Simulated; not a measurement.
**NaYbS2 (NaFeO2-type structure)**

**What was measured.** A measured cell of trigonal NaYbS2 (space group R-3m) at 293 K, from the Crystallography Open Database (1993), has a, c = 3.901, 19.736 Å and 21.68 Å³/atom.

Computed with an electronic-structure code (plane waves, PAW, 420 eV cutoff): PBE+U (U_eff = 6 eV on Yb 4f), scalar-relativistic, collinear spin, Γ-centred 8×8×8 mesh, 0.05 eV Gaussian smearing; PAW files: the program's generated set soft_2.

```
Na Yb S
1.0
     1.97422    1.13982    6.60698
    -1.97422    1.13982    6.60698
     0.00000   -2.27964    6.60698
Na Yb S
1 1 2
Direct
  0.50000 0.50000 0.50000
  0.00000 0.00000 0.00000
  0.25913 0.25913 0.25913
  0.74087 0.74087 0.74087
```

The start was a prototype's sites filled with these elements; the Crystallography Open Database holds the compound in this structure.

Magnetic state: ferromagnetic, site spin moments Yb 0.89 μB.

The cell above was scaled in volume, and shape and atoms were relaxed at each volume within its symmetry. Energies are counted from the cell above.

Cell and atoms are those of this level's equilibrium.

```tsv
V (Å³/atom)	ΔE (meV/atom)	P (GPa)	gap on the mesh (eV)	largest moment (μB)
21.41	5.4	2.0	0.16	0.90
21.86	1.3	1.0	0.14	0.89
22.30	0.0	0.0	0.12	0.89
22.75	1.1	-0.8	0.09	0.88
23.19	4.5	-1.6	0.07	0.87
23.86	13.1	-2.5	0.05	0.85
24.53	25.3	-3.3	0.02	0.84
```

What do the points give for the equilibrium volume, the bulk modulus and its pressure derivative (third-order Birch–Murnaghan)?

V0 = 22.31 Å³/atom, B0 = 44 GPa, B0′ = 4.8.

B0·V0 = 44.1 GPa × 22.31 Å³ = 6.14 eV/atom sets the scale: near the minimum ΔE ≈ ½ B0 V0 x², with x = V/V0 − 1, and a pressure of 0.4 GPa squeezes the volume by about 1 %. At the ends of the curve: x = −4.0 % predicts 5.0 meV/atom and the run gives 5.4; x = +10.0 % predicts 30.5 meV/atom and the run gives 25.3. The curve is steeper than the parabola on the compressed side and flatter on the expanded side: the bulk modulus rises with pressure.

**Against experiment.** PBE+U gives 3.948, 19.821 Å and 22.30 Å³/atom, +2.9 % in volume (+1.0 % in length) from the database's cell. PBE tends to overestimate volumes, and a Hubbard U, which takes the open shell out of the bonding, usually adds to that.

With a Hubbard U or exact exchange the result depends on the state in which the open shell ends, and a lower one can't be excluded. For elements this heavy, spin–orbit coupling would shift levels and gaps; it isn't included here. Site moments are of spin, integrated over atomic spheres.

Timing: 7 of the runs behind this (inputs of 4 atoms) took 50 to 79 s of wall time each (median 65 s), on 2 threads of Arm Neoverse V2. Launch command: `dft run input.yaml --threads 2 --pin off --max-ram 2662MiB --backend cpu --events-out ev --progress --plain --runs-dir out`. The hosts were shared, so the times are rough. The program was a development build.
